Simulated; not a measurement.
Mo:

```xyz
1
Lattice="-1.5838 1.5838 1.5838 1.5838 -1.5838 1.5838 1.5838 1.5838 -1.5838" Properties=species:S:1:pos:R:3 pbc="T T T"
Mo    0.0000    0.0000    0.0000
```

Program: an electronic-structure code. Alike in all runs: task band structure; potentials or basis all-electron LAPW, scalar-relativistic; no spin polarisation; cell as given; k mesh 12 × 12 × 12; smearing fermi-dirac 0.05 eV; basis error allowed 0.001 eV/atom.

**Question.** Order these runs on this cell by their pressure, lowest first.
A. level r2SCAN; cutoff (eV) 249
B. level PBE; cutoff (eV) 249
C. level LDA; cutoff (eV) 248
D. level PBEsol; cutoff (eV) 249

**Answer.** C (-14.1 GPa), D (-9.6 GPa), A (-4.5 GPa), B (-1.9 GPa).

Time and hardware: 4 timed runs behind this took 16 to 20 s of wall time each, on one thread of Intel Xeon at 2.5 GHz (Skylake/Cascade Lake). The hosts were shared with other jobs. The program was a development build.
